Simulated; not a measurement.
Crystal: BaRuO3.

```xyz
5
Lattice="4.0637 0.0000 0.0000 0.0000 4.0637 0.0000 0.0000 0.0000 4.0637" Properties=species:S:1:pos:R:3 pbc="T T T"
Ba    0.0000    0.0000    0.0000
Ru    2.0318    2.0318    2.0318
O     0.0000    2.0318    2.0318
O     2.0318    0.0000    2.0318
O     2.0318    2.0318    0.0000
```

The cell is a database's computed one.

- Program: an electronic-structure code
- Task: relaxation of cell and atoms
- Functional: LDA
- Potentials or basis: built-in PAW
- Cutoff: 420 eV (not typed: the program's choice for these potentials)
- k mesh: 7 × 7 × 7
- Occupations: fermi-dirac, width 0.05 eV
- Spin: no spin polarisation

At the start: volume 13.42 Å³/atom.

Task: Where does the relaxation end?

Result: It ends after 7 steps and the volume is 12.18 Å³/atom (-9.3 %); space group Pm-3m (No. 221, to 0.05 Å).

Step by step:
| step | energy change (eV) | largest force (eV/Å) | volume (Å³) |
| --- | --- | --- | --- |
| 1 | 0.0000 | 0.0000 | 67.10 |
| 2 | -0.3423 | 0.0000 | 59.88 |
| 3 | -0.3498 | 0.0000 | 61.23 |
| 4 | -0.3510 | 0.0000 | 61.05 |
| 5 | -0.3325 | 0.0000 | 61.05 |
| 6 | -0.3336 | 0.0000 | 60.89 |
| 7 | -0.3328 | 0.0000 | 60.89 |

Final structure:
```
Ba Ru O
1.0
     3.93422    0.00000    0.00000
     0.00000    3.93422    0.00000
     0.00000    0.00000    3.93422
Ba Ru O
1 1 3
Cartesian
  0.0000 0.0000 0.0000
  1.9671 1.9671 1.9671
  0.0000 1.9671 1.9671
  1.9671 0.0000 1.9671
  1.9671 1.9671 0.0000
```

Caveat: the plane-wave basis is chosen anew once the cell has moved, so the energies of steps on either side of that aren't comparable; the pressure holds a Pulay correction of +0.8 GPa for the finite cutoff; the PAW data sets come from PBE, with cores solved anew for the run's functional, which leaves a small shift of forces and pressure.

A run of the LDA cell relaxation behind this (5 atoms in its input) needed 24 s of wall time on one thread of Intel Xeon at 2.3 GHz, with a peak memory of 0.41 GiB. Launch command: `dft run input.yaml --threads 1 --pin off --max-ram 3584MiB --backend cpu --events-out ev --progress --plain --runs-dir out`. The host was shared with other jobs. The program was a development build.
